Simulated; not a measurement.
GeS with hydrogen replacing S: Gradients around a point defect

Defect: hydrogen replacing S, cell charge +1, 48 atoms; a supercell of GeS (space group Pnma) built from a computed structure from the Materials Project (it need not be an observed phase), with all atoms left at the host's positions.

Space group Pm (No. 6); a = 9.0463, b = 10.8094, c = 10.7808 Å.

```csv
site,Wyckoff,site symmetry,x,y,z
Ge1,1b,m,0.1834,0.5000,0.8722
Ge2,1b,m,0.6834,0.5000,0.8722
Ge3,2c,1,0.1834,0.1667,0.8722
Ge4,2c,1,0.6834,0.1667,0.8722
Ge7,2c,1,0.3166,0.3333,0.1278
Ge8,2c,1,0.8166,0.3333,0.1278
Ge9,1a,m,0.3166,0.0000,0.1278
Ge10,1a,m,0.8166,0.0000,0.1278
Ge13,2c,1,0.4334,0.3333,0.6278
Ge14,2c,1,0.9334,0.3333,0.6278
Ge15,1a,m,0.4334,0.0000,0.6278
Ge16,1a,m,0.9334,0.0000,0.6278
Ge19,1b,m,0.0666,0.5000,0.3722
Ge20,1b,m,0.5666,0.5000,0.3722
Ge21,2c,1,0.0666,0.1667,0.3722
Ge22,2c,1,0.5666,0.1667,0.3722
H,1b,m,0.2574,0.5000,0.6548
S26,1b,m,0.7574,0.5000,0.6548
S27,2c,1,0.2574,0.1667,0.6548
S28,2c,1,0.7574,0.1667,0.6548
S31,2c,1,0.2426,0.3333,0.3452
S32,2c,1,0.7426,0.3333,0.3452
S33,1a,m,0.2426,0.0000,0.3452
S34,1a,m,0.7426,0.0000,0.3452
S37,2c,1,0.0074,0.3333,0.8452
S38,2c,1,0.5074,0.3333,0.8452
S39,1a,m,0.0074,0.0000,0.8452
S40,1a,m,0.5074,0.0000,0.8452
S43,1b,m,0.4926,0.5000,0.1548
S44,1b,m,0.9926,0.5000,0.1548
S45,2c,1,0.4926,0.1667,0.1548
S46,2c,1,0.9926,0.1667,0.1548
```

One atom of each set is listed; the run and its k-mesh use a cell of 48 atoms with edges of 10.78, 10.81, 9.05 Å.

Method: Kohn–Sham DFT, PBE, plane waves and PAW, scalar-relativistic, 420 eV cutoff, Γ-centred 2×2×2 k-points, Fermi–Dirac smearing 0.01 eV, cell charge +1.

V_zz is the principal component of the electric field gradient with the largest magnitude, η = (V_xx − V_yy)/V_zz and C_Q = eQV_zz/h.

Moments used: Q(2H) = 2.858 mb; Q(73Ge) = -196.0 mb; Q(33S) = -69.40 mb.

The last gradient column comes from a run on the pure host: its own cell of 8 atoms at the same lattice, PBE, 3×9×7 k-points, atoms as given. Small differences can come from the two k-meshes. The host run has forces up to 0.3 eV/Å, so its positions are off equilibrium and its gradients hang on them.

Q: List the sites by distance from the defect with their parameters.

A: The run is not spin-polarised.

```
site  atoms alike  distance (Å)  V_zz (10²¹ V/m²)     η  C_Q (MHz)  V_zz (η) in the pure host
   H            1          0.00            -0.037  0.60     -0.003             S -6.51 (0.09)
Ge13            2          2.42             13.32  0.68      -63.1               -8.23 (0.25)
 Ge1            1          2.44             11.76  0.57      -55.7               -8.23 (0.25)
Ge14            2          3.45             -8.00  0.35       37.9               -8.23 (0.25)
Ge19            1          3.50             -8.20  0.25       38.9               -8.23 (0.25)
 S37            2          3.55             -5.62  0.12       9.43               -6.51 (0.09)
 S34            1          7.72             -6.79  0.09       11.4               -6.51 (0.09)
Ge10            1          8.43             -8.23  0.31       39.0               -8.23 (0.25)
```

The nearest sites are listed, then the nearest (where missing) and the farthest of each element: 8 of 32 sites, with |V_zz| up to 8.42 on the others.

Against the pure host, among the host's own atoms, the gradient tensor moves most on Ge13 at 2.42 Å, by 14.34 along its most changed direction (V_zz from -8.23 to 13.32, now along another axis); on Ge10, the farthest listed (8.43 Å), it moves by 0.46. On Ge13 and Ge1 the largest value lies along another axis than in the host, so the two V_zz can't be compared directly.

The impurity has 3 Ge at 2.42–2.44 Å.

The defect repeats with the cell of 48 atoms, so it feels its images. S34 and Ge10 lie about as near to a second image as to the first, so V_zz and η there (zeros too) aren't those beside a lone defect. At the host's positions H stands 2.42 Å from its nearest Ge, well beyond a usual H–Ge bond, so it would move far on relaxing. A uniform background compensates the cell's charge. With a gap of 0.9 eV on this mesh, small gradients can still move by 0.1 × 10²¹ V/m² or more as the k-mesh gets denser. The neighbours have not yet relaxed around the defect (largest force 0.83 eV/Å), and relaxing can change the values around it severalfold.

Hardware: 4 threads of Arm Neoverse V2 (aarch64; 8 cores open to the job, memory cap 8.0 GiB, no GPU), a shared host with a load of 0.3 a core. Wall time 76 s, CPU time 5 min, peak memory 6 GiB.
